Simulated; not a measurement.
**CoNi₂O₄: do energies and stresses tell the same story?**

Method: DFT PBE, scalar-relativistic, plane waves, PAW.

Plane waves to 420 eV, a k mesh through Γ of 8×8×8 on the computed 14-atom cell and Gaussian smearing (0.10 eV); collinear spin from starting moments 2.54 2.54 -0.94 -0.94 -0.94 -0.94 0 0 0 0 0 0 0 0 μB.

Relaxed cell: Fd-3m, a = 8.174 Å, b = 8.174 Å, c = 8.174 Å, α = 90.00°, β = 90.00°, γ = 90.00°, 14 atoms in the primitive cell. Whether it is the stable form of this composition wasn't checked.

Energies at zero smearing and pressures from the stress tensor, at volumes with shape and atoms relaxed:
| V (Å³/atom) | E − E(first) (meV/atom) | P (GPa) |
| --- | --- | --- |
| 8.584 | 0.00 | 32.77 |
| 8.876 | -50.13 | 22.47 |
| 9.169 | -82.95 | 13.73 |
| 9.462 | -101.04 | 6.31 |
| 9.754 | -106.59 | 0.01 |
| 10.047 | -101.55 | -5.34 |
| 10.340 | -87.51 | -9.86 |
| 10.730 | -57.14 | -14.85 |

Task: Check P = −dE/dV between neighbouring volumes, and get the bulk modulus from the pressures alone.

Result: With 1 eV/Å³ = 160.2 GPa:
```
middle V (Å³/atom)  −ΔE/ΔV (GPa) mean P (GPa)
             8.730        27.446        27.617
             9.023        17.969        18.097
             9.315         9.908        10.019
             9.608         3.035         3.161
             9.901        -2.758        -2.663
            10.193        -7.689        -7.598
            10.535       -12.469       -12.353
```

The two differ by 0.17 GPa at most. The mean of two end pressures misses the average over a step by about ΔV² P″/12, up to 0.14 GPa here; with that taken off 0.04 GPa remains. The stress is the derivative of the free energy, not of the energy at zero smearing, and with free energies 0.02 GPa remains. The largest site moment goes from 2.07 to 2.44 μB along the series, which bends P(V). Around V = 9.754 Å³/atom, the two neighbours give B = −V ΔP/ΔV = 9.754 × 11.65 / 0.585 = 194.1 GPa, against B0 = 193.0 GPa from the Birch–Murnaghan fit of the energies.

Only this magnetic start was tried.

Cost: 9 runs of about 45 core-minutes in all, on Arm Neoverse V1 (shared hosts).